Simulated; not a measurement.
**SrAlGeH, one cell by several methods**

```
CELL_PARAMETERS angstrom
4.26579 0.00000 0.00000
-2.13290 3.69428 0.00000
0.00000 0.00000 4.96727
ATOMIC_POSITIONS crystal
Sr 0.33333 0.66667 0.00460
Al 0.00000 0.00000 0.45805
Ge 0.66667 0.33333 0.56130
H 0.00000 0.00000 0.10525
```

Atoms are numbered in the order listed.

The conventional cell has a = 4.266 Å, b = 4.266 Å, c = 4.967 Å, α = 90.00°, β = 90.00°, γ = 120.00°. Sr (atom 1) is surrounded by 3 H at 2.51 Å. Around Al (atom 2) lie 1 H at 1.75 Å. Ge (atom 3) has 3 Al at 2.52 Å as nearest neighbours. Around H (atom 4) lie 1 Al at 1.75 Å.

The cell is the one relaxed in the Materials Project (mp-980057), not relaxed further here; entries there can be hypothetical.

Methods: DFT, r2SCAN, PAW with the program's default frozen-core files, scalar-relativistic; DFT, r2SCAN, all-electron PAW with datasets made for the crystal, scalar-relativistic; DFT, r2SCAN, all-electron LAPW, scalar-relativistic.

For PAW: a Γ-centred 7×7×6 k mesh, Fermi–Dirac smearing of 0.02 eV, cutoff 500 eV, no spin polarisation; the PAW files were made with PBE, and the program remakes their frozen cores for this functional. The crystal-made all-electron datasets (AE datasets) take a cutoff of 280 eV at this cell. LAPW targets a basis error of 1 meV/atom. The runs share mesh, smearing and spin set-up. Plane-wave (PAW) pressures include the program's estimate of the Pulay term.

Stress and pressure are positive in compression.

Levels count from the top of the valence band.

| quantity | PAW | AE datasets | LAPW |
| --- | --- | --- | --- |
| pressure (GPa) | -0.78 | -0.78 | -0.78 |
| stress xx (GPa) | -0.99 | -0.98 | -0.98 |
| stress zz (GPa) | -0.37 | -0.37 | -0.37 |
| force on Sr1, z (eV/Å) | -0.072 | -0.073 | -0.073 |
| force on Al2, z (eV/Å) | -0.044 | -0.046 | -0.046 |
| force on Ge3, z (eV/Å) | -0.036 | -0.034 | -0.035 |
| force on H4, z (eV/Å) | 0.152 | 0.153 | 0.153 |
| band gap (eV) | 1.022 | 1.021 | 1.021 |
| highest filled level at H (eV) | -1.168 | -1.168 | -1.168 |
| lowest empty level at H (eV) | 2.764 | 2.765 | 2.765 |
| highest filled level at L (eV) | -1.468 | -1.468 | -1.468 |
| lowest empty level at L (eV) | 1.780 | 1.780 | 1.780 |
| highest filled level at A (eV) | 0.000 | 0.000 | 0.000 |
| lowest empty level at A (eV) | 2.011 | 2.014 | 2.014 |

Time and hardware: 3 timed runs behind this (inputs of 4 atoms) took 52 to 85 s of wall time each, on one thread (processor not recorded). The program was a development build.
